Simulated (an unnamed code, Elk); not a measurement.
# What spin–orbit coupling does to the bands of ZrB$_{2}$

```
Zr B
1.0
     3.16500    0.00000    0.00000
    -1.58250    2.74097    0.00000
     0.00000    0.00000    3.52000
Zr B
1 2
Direct
  0.00000 0.00000 0.00000
  0.33333 0.66667 0.50000
  0.66667 0.33333 0.50000
```

Atom numbers follow the list: Zr1, B2, B3.

Conventional cell: a = 3.165 Å, b = 3.165 Å, c = 3.520 Å, α = 90.00°, β = 90.00°, γ = 120.00°. Zr (atom 1) has 12 B at 2.54 Å as nearest neighbours. B (atom 2) is surrounded by 3 B at 1.83 Å.

The cell is COD entry 1510856, as deposited and not checked against the literature; nothing was relaxed.

Levels of theory: DFT, PBE, all-electron APW+lo, Dirac cores, scalar-relativistic bands (Elk 11.2.3 with local patches); DFT, PBE, all-electron APW+lo, Dirac cores, scalar-relativistic bands with second-variational spin-orbit coupling (Elk 11.2.3 with local patches).

The runs use a Γ-centred 10×10×8 k mesh, Fermi–Dirac smearing of 0.0272 eV, R·Kmax = 8 on the mean sphere radius, lmax = 10, no spin polarisation; the unnamed code's LAPW agrees with Elk's plain run of this crystal in finding no gap (where the two part, Elk's levels and gaps are left out).

Levels between -8 and 5 eV, each run counted from its own valence-band top where it has a gap, else its Fermi level. Scalar levels are listed once for both spins; with the coupling every spinor state is counted. Levels near the edges of the range can cross them.

At Γ (0.000, 0.000, 0.000) the scalar-relativistic levels are -2.55 (×2), -2.49, -2.22, 3.55 (×2), 4.35 (×2). What are they with spin–orbit coupling?

-2.57 (×2), -2.54 (×2), -2.49 (×2), -2.22 (×2), 3.52 (×2), 3.58 (×2), 4.31 (×2), 4.39 (×2).

Wall-clock times with 3 atoms in the input: unnamed code, 22 s on one thread (processor not recorded). Each time covers all that its run computed. Some hosts were shared with other jobs. The unnamed code was a development build.
